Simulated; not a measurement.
The following input was run with an electronic-structure code.

```yaml
crystal:
  lattice:
    - [0.0, 3.706, 3.706]
    - [3.706, 0.0, 3.706]
    - [3.706, 3.706, 0.0]
  atoms:
    - { symbol: Hf, position: [0.0, 0.0, 0.0] }
    - { symbol: Hf, position: [0.25, 0.25, 0.25] }
    - { symbol: V, position: [0.625, 0.625, 0.625], spin: 2.0 }
    - { symbol: V, position: [0.125, 0.625, 0.625], spin: 2.0 }
    - { symbol: V, position: [0.625, 0.625, 0.125], spin: 2.0 }
    - { symbol: V, position: [0.625, 0.125, 0.625], spin: 2.0 }
basis:
  ecutwfc: 420
kpoints:
  mp_grid: { grid: [4, 4, 4] }
hamiltonian:
  xc: pbe
scf:
  occupations: { method: gaussian, width: 0.1 }
  lower_state_search: "off"
output:
  forces: true
  stress: true
  eigenvalues: true
  populations: true
magnetization:
  spin_polarized: true
```

Launched with
```bash
dft run input.yaml --threads 1 --pin off --max-ram 2560MiB --backend cpu --events-out ev --progress --plain --runs-dir out
```

Computed with DFT PBE, scalar-relativistic, plane waves, PAW.

Part of what the program printed, abridged (iterations and final results):

```
SCF iter   1: F=—  HF=-43092.712539 eV  |F-HF|=—  |Δ(HF+E_count)|=         —  Δρ=7.80e-2 (↑7.79e-2 ↓7.80e-2) dr2=1.05e1  dr2_m=4.91e0  M=4.422 μB ∫|m|=4.423 μB  β_m=0.30  ethr=3.10e-3  ⟨swp⟩=3.9  Hψ=3096  notcnv=0
spin=Collinear: Kerker preconditioning applied to the charge; magnetization (m = ρ↑ − ρ↓) channel mixes plain (no charge-response kernel on spin).
SCF iter   2: F=—  HF=-43092.295295 eV  |F-HF|=—  |Δ(HF+E_count)|=   4.17e-1  Δρ=6.56e-2 (↑6.56e-2 ↓5.26e-2) dr2=4.14e0  dr2_m=2.90e0  M=4.040 μB ∫|m|=4.057 μB  β_m=0.30  ethr=3.10e-3  ⟨swp⟩=1.9  Hψ=1359  notcnv=0  defer=85
SCF iter   3: F=—  HF=-43091.703247 eV  |F-HF|=—  |Δ(HF+E_count)|=   5.92e-1  Δρ=4.43e-2 (↑4.43e-2 ↓3.85e-2) dr2=4.16e-1  dr2_m=1.55e0  M=3.793 μB ∫|m|=3.901 μB  β_m=0.30  ethr=3.10e-3  ⟨swp⟩=2.1  Hψ=1354  notcnv=0  defer=85
SCF iter   4: F=—  HF=-43091.786831 eV  |F-HF|=—  |Δ(HF+E_count)|=   8.36e-2  Δρ=3.10e-2 (↑3.10e-2 ↓3.04e-2) dr2=2.82e-2  dr2_m=8.71e-1  M=3.659 μB ∫|m|=3.798 μB  β_m=0.30  ethr=4.00e-4  ⟨swp⟩=2.1  Hψ=1759  notcnv=0  defer=110
SCF iter   5: F=—  HF=-43091.913121 eV  |F-HF|=—  |Δ(HF+E_count)|=   1.26e-1  Δρ=2.42e-2 (↑2.40e-2 ↓2.42e-2) dr2=5.19e-3  dr2_m=5.42e-1  M=3.530 μB ∫|m|=3.638 μB  β_m=0.30  ethr=2.72e-5  ⟨swp⟩=2.1  Hψ=1898  notcnv=0  defer=109
SCF iter   6: F=—  HF=-43091.982742 eV  |F-HF|=—  |Δ(HF+E_count)|=   6.96e-2  Δρ=1.93e-2 (↑1.92e-2 ↓1.93e-2) dr2=2.25e-3  dr2_m=3.44e-1  M=3.426 μB ∫|m|=3.504 μB  β_m=0.30  ethr=4.99e-6  ⟨swp⟩=2.0  Hψ=1765  notcnv=0  defer=109
SCF iter   7: F=—  HF=-43092.025440 eV  |F-HF|=—  |Δ(HF+E_count)|=   4.27e-2  Δρ=1.57e-2 (↑1.51e-2 ↓1.57e-2) dr2=2.28e-3  dr2_m=2.21e-1  M=3.331 μB ∫|m|=3.388 μB  β_m=0.30  ethr=2.16e-6  ⟨swp⟩=2.1  Hψ=1831  notcnv=0  defer=109
Mixer restart at iter 7: flushing history
spin-set hold released at iteration 7 (site moments contracting): the magnetisation degrees of freedom join the quasi-Newton model from the next iteration; the mixer history was flushed
SCF iter   8: F=—  HF=-43092.052194 eV  |F-HF|=—  |Δ(HF+E_count)|=   2.68e-2  Δρ=1.26e-2 (↑1.25e-2 ↓1.26e-2) dr2=1.46e-3  dr2_m=1.47e-1  M=3.233 μB ∫|m|=3.276 μB  β_m=0.52  ethr=2.16e-6  ⟨swp⟩=2.1  Hψ=1756  notcnv=0  defer=109
SCF iter   9: F=—  HF=-43092.112977 eV  |F-HF|=—  |Δ(HF+E_count)|=   6.08e-2  Δρ=5.62e-3 (↑4.22e-3 ↓5.62e-3) dr2=4.52e-3  dr2_m=2.19e-2  M=2.712 μB ∫|m|=2.720 μB  β_m=0.57  ethr=1.41e-6  ⟨swp⟩=2.9  Hψ=1998  notcnv=0  defer=109
SCF iter  10: F=—  HF=-43092.125418 eV  |F-HF|=—  |Δ(HF+E_count)|=   1.24e-2  Δρ=2.65e-3 (↑1.98e-3 ↓2.65e-3) dr2=1.42e-3  dr2_m=4.37e-3  M=2.367 μB ∫|m|=2.369 μB  β_m=0.78  ethr=1.41e-6  ⟨swp⟩=2.6  Hψ=1827  notcnv=0  defer=109
SCF iter  11: F=—  HF=-43092.135879 eV  |F-HF|=—  |Δ(HF+E_count)|=   1.05e-2  Δρ=1.21e-3 (↑7.99e-4 ↓1.21e-3) dr2=5.27e-4  dr2_m=7.72e-4  M=2.029 μB ∫|m|=2.029 μB  β_m=0.89  ethr=1.37e-6  ⟨swp⟩=2.1  Hψ=1797  notcnv=0  defer=109
SCF iter  12: F=—  HF=-43092.138922 eV  |F-HF|=—  |Δ(HF+E_count)|=   3.04e-3  Δρ=5.72e-4 (↑5.72e-4 ↓2.59e-4) dr2=9.33e-4  dr2_m=6.02e-5  M=1.782 μB ∫|m|=1.782 μB  β_m=0.84  ethr=5.07e-7  ⟨swp⟩=2.1  Hψ=1898  notcnv=0  defer=109
SCF iter  13: F=—  HF=-43092.138918 eV  |F-HF|=—  |Δ(HF+E_count)|=   4.49e-6  Δρ=4.03e-4 (↑1.97e-4 ↓4.03e-4) dr2=2.62e-4  dr2_m=5.51e-5  M=1.771 μB ∫|m|=1.771 μB  β_m=0.86  ethr=5.07e-7  ⟨swp⟩=2.0  Hψ=1543  notcnv=0  defer=105
SCF iter  14: F=—  HF=-43092.138941 eV  |F-HF|=—  |Δ(HF+E_count)|=   2.31e-5  Δρ=1.08e-4 (↑1.08e-4 ↓8.65e-5) dr2=1.15e-5  dr2_m=6.43e-6  M=1.789 μB ∫|m|=1.789 μB  β_m=0.93  ethr=2.52e-7  ⟨swp⟩=2.1  Hψ=1223  notcnv=0  defer=105
SCF iter  15: F=—  HF=-43092.138957 eV  |F-HF|=—  |Δ(HF+E_count)|=   1.61e-5  Δρ=2.49e-5 (↑2.20e-5 ↓2.49e-5) dr2=4.63e-7  dr2_m=4.45e-7  M=1.771 μB ∫|m|=1.771 μB  β_m=0.96  ethr=1.10e-8  ⟨swp⟩=2.2  Hψ=1794  notcnv=0  defer=106
SCF iter  16: F=—  HF=-43092.138959 eV  |F-HF|=—  |Δ(HF+E_count)|=   1.67e-6  Δρ=1.23e-5 (↑1.07e-5 ↓1.23e-5) dr2=3.52e-7  dr2_m=7.68e-8  M=1.768 μB ∫|m|=1.768 μB  β_m=0.98  ethr=4.45e-10  ⟨swp⟩=2.1  Hψ=1862  notcnv=0  defer=103
SCF iter  17: F=-43092.138959 eV  HF=-43092.138959 eV  |F-HF|=6.01e-9  |Δ(HF+E_count)|=   3.20e-7  Δρ=3.99e-6 (↑3.90e-6 ↓3.99e-6) dr2=2.74e-9  dr2_m=1.35e-8  M=1.766 μB ∫|m|=1.766 μB  β_m=0.99  ethr=9.62e-11  ⟨swp⟩=8.2  Hψ=4600  notcnv=0
SCF iter  18: F=-43092.138959 eV  HF=-43092.138959 eV  |F-HF|=8.08e-10  |Δ(HF+E_count)|=   3.60e-8  Δρ=1.83e-6 (↑1.35e-6 ↓1.83e-6) dr2=2.77e-9  dr2_m=1.98e-9  M=1.765 μB ∫|m|=1.765 μB  β_m=1.00  ethr=2.63e-12  ⟨swp⟩=1.7  Hψ=3009  notcnv=0
SCF iter  19: F=-43092.138959 eV  HF=-43092.138959 eV  |F-HF|=1.60e-10  |Δ(HF+E_count)|=   5.01e-9  Δρ=5.07e-7 (↑4.77e-7 ↓5.07e-7) dr2=3.24e-10  dr2_m=1.54e-10  M=1.765 μB ∫|m|=1.765 μB  ethr=2.63e-12  ⟨swp⟩=1.4  Hψ=2947  notcnv=0
SCF 1 converged in 19 iterations: F = -43092.138959 eV  dr2 = 3.24e-10
SCF converged after 19 iterations
Magnetization: 1.7649 μB (52.8825 up, 51.1175 down)
Absolute magnetization: 1.7650 μB (∫|ρ↑−ρ↓|, with the PAW one-centre terms)
Spin contamination: 0.0096 ħ² per cell (⟨S²⟩ above its minimum at these occupations)
Per-site moments (μB) at R_I (Å): [(0.04680416, 1.26755180), (0.04680416, 1.26755180), (0.28168362, 1.08097181), (0.28168362, 1.08097181), (0.28168362, 1.08097181), (0.28168362, 1.08097181)]
Free energy (F): -43092.138959 eV
Harris-Foulkes:  -43092.138959 eV  (|F-HF|=1.60e-10)
Internal energy: -43092.071090 eV  (E = F + TS)
E sigma→0 (E₀):  -43092.105025 eV
Entropy (-TS):   -0.067869 eV (-11.311 meV/atom)
Fermi energy:    17.056757 eV
--- Per-component energies (eV) ---
  E_band       = -578.179505
  E_kinetic    = 2187.029197
  E_local      = -14182.934924  (includes V_loc(G=0)·N_el)
  E_nonlocal   = -2669.024281
  E_hartree    = 6611.648518
  E_xc         = -1119.435760
  E_vxc        = -1190.456740  (∫ρ·V_xc dr)
  E_paw        = -18306.212478  (= ΣΔE_a)
  E_vpaw       = 2053.909006  (= ΣTr[D̂ρ^β])
  E_aug_tail   = 0.001042  (compensation charges beyond the density's cutoff)
  E_ewald      = -15613.142405
  E_smearing   = -0.067869  (= −TS)
--- Forces (eV/Å), atoms counted from 1 ---
  atom   1  Hf     0.00000000     0.00000000     0.00000000
  atom   2  Hf     0.00000000     0.00000000     0.00000000
  atom   3  V      0.00000000     0.00000000     0.00000000
  atom   4  V      0.00000000     0.00000000     0.00000000
  atom   5  V      0.00000000     0.00000000     0.00000000
  atom   6  V      0.00000000     0.00000000     0.00000000
--- Stress (GPa, compression-positive) ---
       -4.672738       0.000000       0.000000
        0.000000      -4.672738       0.000000
        0.000000       0.000000      -4.672738
  P = ⅓ Tr σ = -4.6727 GPa (-46.727 kbar)
--- Band table (eV; the first three rows and the last of 16) ---
  k-point 0 ↑: bands = ["-46.5913", "-46.4392", "-46.4392", "-46.4392", "-44.0447", "-44.0111", "-20.9163", "-20.5712", "-20.5712", "-20.5712", "-20.4633", "-20.4633", "-20.1548", "-20.1548", "-20.1548", "-20.0022", "-20.0022", "-20.0022", "-12.7977", "-12.7977", "-12.7977", "-12.5931", "-12.5931", "-12.5931", "5.9744", "5.9866", "5.9866", "5.9866", "5.9933", "5.9933", "5.9933", "6.0096", "6.0096", "6.0096", "6.0151", "6.0151", "6.0151", "6.0165", "10.4308", "13.9466", "14.8030", "14.8030", "14.8030", "15.6751", "15.6751", "15.6751", "16.3281", "16.3281", "16.7155", "16.7155", "17.3598", "17.3598", "17.3598", "18.5671", "18.5671", "18.5671", "18.8948", "18.8948", "19.0696", "19.0696", "19.06 ...
  k-point 1 ↑: bands = ["-46.5754", "-46.4553", "-46.4392", "-46.4392", "-44.0413", "-44.0147", "-20.8416", "-20.5407", "-20.5407", "-20.5399", "-20.4389", "-20.4389", "-20.2004", "-20.2004", "-20.1547", "-20.1148", "-20.0143", "-20.0143", "-12.8045", "-12.8045", "-12.7901", "-12.6049", "-12.5851", "-12.5851", "5.9774", "5.9863", "5.9866", "5.9866", "5.9935", "5.9971", "5.9971", "6.0055", "6.0055", "6.0083", "6.0145", "6.0145", "6.0146", "6.0152", "11.0967", "14.0399", "14.8101", "14.8409", "14.8409", "15.0801", "15.8714", "15.8714", "16.4549", "16.4549", "16.7877", "16.8056", "16.8056", "17.1339", "17.1339", "18.0634", "18.6385", "18.6385", "18.7073", "18.8222", "18.8222", "19.0173", "19.21 ...
  k-point 2 ↑: bands = ["-46.5533", "-46.4777", "-46.4393", "-46.4393", "-44.0367", "-44.0196", "-20.7648", "-20.5206", "-20.5206", "-20.4076", "-20.3445", "-20.3445", "-20.3306", "-20.3091", "-20.3091", "-20.1547", "-20.0229", "-20.0229", "-12.8106", "-12.8106", "-12.7916", "-12.6074", "-12.5777", "-12.5777", "5.9810", "5.9860", "5.9921", "5.9921", "5.9924", "5.9924", "5.9928", "6.0067", "6.0079", "6.0079", "6.0104", "6.0104", "6.0135", "6.0153", "12.6329", "12.9269", "14.2339", "14.9242", "14.9242", "15.5817", "16.2153", "16.2153", "16.5330", "16.5330", "16.6538", "16.6899", "16.6899", "16.8681", "16.9334", "16.9334", "18.9414", "18.9414", "18.9522", "18.9522", "18.9663", "19.0915", "19.09 ...
  k-point 7 ↓: bands = ["-46.2589", "-46.2589", "-46.1830", "-46.1830", "-44.0119", "-44.0119", "-20.3255", "-20.3255", "-20.2150", "-20.2150", "-20.0913", "-20.0913", "-20.0859", "-20.0859", "-19.9638", "-19.9638", "-19.8152", "-19.8152", "-12.8144", "-12.8144", "-12.6771", "-12.6771", "-12.5406", "-12.5406", "5.9911", "5.9911", "5.9983", "5.9983", "5.9996", "5.9996", "6.0072", "6.0072", "6.0106", "6.0106", "6.0161", "6.0161", "6.0202", "6.0202", "13.9101", "13.9101", "14.1493", "14.1493", "15.8354", "15.8354", "16.1637", "16.1637", "16.6097", "16.6097", "16.6404", "16.6404", "17.1044", "17.1044", "17.3871", "17.3871", "17.7985", "17.7985", "18.6634", "18.6634", "19.7238", "19.7238", "19.80 ...
--- Löwdin populations: 6 sites ---
  site symbol q [e]    m [muB]
     0     Hf     26.0497     0.0727
     1     Hf     26.0497     0.0727
     2      V     12.8086     0.3720
     3      V     12.8086     0.3720
     4      V     12.8086     0.3720
     5      V     12.8086     0.3720
  spilling = 0.006407 (of n_electrons = 104.000000)
```

Self-consistency was reached.

Time: 19 s on 1 thread of Arm Neoverse V1 (shared host), peak memory 0.44 GiB.

The k mesh is coarse. Spin-orbit coupling is left out, which matters for the bands of heavy elements.